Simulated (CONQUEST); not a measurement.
Wanted: the native input for a CONQUEST 1.3 run.

| Property | Result |
| --- | --- |
| Task | single point |
| Functional | PBE |
| Potentials or basis | PseudoDojo NC PBE, SZP, grid cutoff 150 Ha |
| k mesh | 9 × 9 × 6 |
| Occupations | fermi-dirac, width 0.05 eV |
| Spin | no spin polarisation |
| Solver | diagonalisation |
| SCF tolerance | 1e-06 |

AlN:

```
Al N
1.0
     3.08863    0.00000    0.00000
     0.00000    3.08863    0.00000
     0.00000    0.00000    4.36799
Al N
2 2
Direct
  0.00000 0.00000 0.00000
  0.50000 0.50000 0.50000
  0.00000 0.50000 0.75000
  0.50000 0.00000 0.25000
```

Measurements of this composition are mostly on another form, of space group No. 186.

The input as run:

Conquest_input

```
IO.Title AlN
IO.Coordinates coords.dat
IO.FractionalAtomicCoords T
IO.Iprint 2
IO.Iprint_init 1
General.NumberOfSpecies 2
General.PseudopotentialType hamann
AtomMove.TypeOfRun static
AtomMove.FullStress T
Grid.GridCutoff 150
DM.SolutionMethod diagon
Diag.MPMesh T
Diag.GammaCentred T
Diag.MPMeshX 9
Diag.MPMeshY 9
Diag.MPMeshZ 6
Diag.kT 0.00183747
minE.SCTolerance 1e-6
SC.MaxIters 100
IO.AtomChargeOutput T
%block ChemicalSpeciesLabel
1 26.980 Al
2 14.010 N
%endblock
```

coords.dat

```
    5.8366710591     0.0000000000     0.0000000000
    0.0000000000     5.8366710591     0.0000000000
    0.0000000000     0.0000000000     8.2542993708
4
  0.0000000000   0.0000000000   0.0000000000 1 T T T
  0.5000000000   0.5000000000   0.5000000000 1 T T T
  0.0000000000   0.5000000000   0.7500000000 2 T T T
  0.5000000000   0.0000000000   0.2500000000 2 T T T
```

Potentials or basis: PseudoDojo NC PBE, SZP, grid cutoff 150 Ha.

Command:

```bash
$ Conquest
```

Results of the run:

```json
{"Pressure": "9.7 GPa", "Band gap on the k mesh": "3.32 eV", "Mulliken charges": "Al +0.83; N -0.83 e"}
```

Caveat: the atomic basis is small; Mulliken charges move with the basis; an odd mesh through Γ misses points on the zone boundary, where band edges often lie; the basis of atomic orbitals isn't converged, which shifts pressures, moduli and gaps; the run breaks the cell's symmetry a little.

Run time: 52 s on 1 thread of Intel(R) Xeon(R) Platinum 8488C (Sapphire Rapids), on a shared host, peak memory 0.52 GiB.
